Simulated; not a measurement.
LuVO₄: V-51 NMR of the central transition

Cell: an entry of the Crystallography Open Database (COD) (listed for 973 K) whose atoms were relaxed with PBE, the cell held.

Space group I4_1/amd:1 (No. 141); a = 7.0395, c = 6.2796 Å.

```
site  Wyckoff  site symmetry       x       y       z
  Lu       4a           -4m2  0.0000  0.5000  0.2500
   V       4b           -4m2  0.0000  0.0000  0.5000
   O      16h            .m.  0.0000  0.1874  0.3253
```

One atom of each set is listed; the run and its k-mesh use a cell of 12 atoms with edges of 5.89, 5.89, 5.89 Å.

Level of theory: DFT, PBE, plane waves and PAW, scalar-relativistic, 420 eV cutoff, Γ-centred 5×5×5 k-points, Fermi–Dirac smearing 0.02 eV.

V-51 has I = 7/2 and Q = -52.00 mb (Pyykkö 2018); at 9.4 T its Larmor frequency is ν₀ = 105.4 MHz. Only the quadrupole interaction is simulated: positions count from each site's isotropic chemical shift, and J coupling is left out, as are shift anisotropy and dipolar coupling, which fast spinning averages.

(1) What does the V-51 spectrum (fast magic-angle spinning) show for each site?

Answers

(1) 

```
site    first shell  C_Q (MHz)     η  P_Q (MHz)  δ_QIS (ppm)  breadth (kHz)
   V  4 O at 1.72 Å       4.30  0.00       4.30        -4.25          0.960
```

δ_QIS = −(ν_Q²/30ν₀²)[I(I+1) − 3/4](1 + η²/3) × 10⁶ ppm with ν_Q = 3|C_Q|/[2I(2I−1)]; it falls as 1/B₀² in ppm, and the breadth as 1/B₀ in kHz.

An axis of threefold or higher order runs through V, so V_zz lies along it and η is zero.

A run of the calculation behind this (12 atoms in its input) took 30 s (wall time) on one thread of Intel Xeon 6975P-C (Granite Rapids), with a peak memory of 0.62 GiB. Launch command: `dft run input.yaml --threads 1 --pin off --max-ram 2560MiB --backend cpu --events-out ev --progress --plain --runs-dir out`. The host was shared with other jobs. The program was a development build.
